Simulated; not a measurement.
ZnO: moving Zn off its site

ZnO, P6_3mc, a = 3.249 Å, c = 5.204 Å (as given, not relaxed at this level: 4.9 GPa, forces to 0.03 eV/Å). The program: PBE, PAW, 420 eV, Γ-centred 12×12×6 mesh on 4 atoms, Gaussian smearing 0.05 eV; no spin polarisation.

```xyz
4
Lattice="3.2494 0.0000 0.0000 -1.6247 2.8141 0.0000 0.0000 0.0000 5.2038" Properties=species:S:1:pos:R:3 pbc="T T T"
Zn    0.0000    1.8760    0.0000
Zn    1.6247    0.9380    2.6019
O     0.0000    1.8760    1.9884
O     1.6247    0.9380    4.5903
```

Atom 1 (Zn) moves by x along the unit vector (-0.506, -0.292, -0.811), with its periodic images; all else is held. y is the free energy of the cell over the start, F the force along the path summed over the moved atoms.

```tsv
x (Å)	y (meV)	F (eV/Å)
-0.2000	203.7	2.16
-0.1333	86.9	1.36
-0.0667	20.5	0.64
0.0000	0.0	-0.03
0.0333	6.3	-0.35
0.0667	23.7	-0.69
0.1000	52.2	-1.03
0.1333	92.1	-1.38
0.1667	144.2	-1.74
0.2000	?	?
```

Fit y = c1 x + c2 x² + c3 x³ to the energies of the other rows, give the force constant, and predict energy and force of the missing row.

Least squares on the rows shown. y = 28.631 x + 5091.8 x² − 645.37 x³. The force constant is 2 c2 = 10.2 eV/Å², for the cell as given, at 4.9 GPa (for all images moving together, not for a lone atom). The force −dy/dx at the missing row is -1.99 eV/Å (computed -2.13). At x = 0.2000 the fit asked for gives 204.2 meV. The run gave 208.6 meV, so the fit is 4.4 meV too low, 2.1 % of the span of the series, against an rms of 0.8 meV on the fitted rows. The row lies outside the fitted range. With a term in x⁴ added, a fit to the same known rows predicts 208.7 meV, so most of the miss is curvature that the known rows already hold.

Time and hardware: 10 of the runs behind this (PBE single point; inputs of 4 atoms) took 5.4 to 9.7 s of wall time each (median 5.9 s), on 1 to 2 threads of AMD EPYC 7R43 (Zen 3) or Intel Xeon 6975P-C (Granite Rapids). Launch command of the longest: `dft run input.yaml --threads 1 --pin off --max-ram 2560MiB --backend cpu --events-out ev --progress --plain --runs-dir out`. The hosts were shared, so the times are rough. The program was a development build.
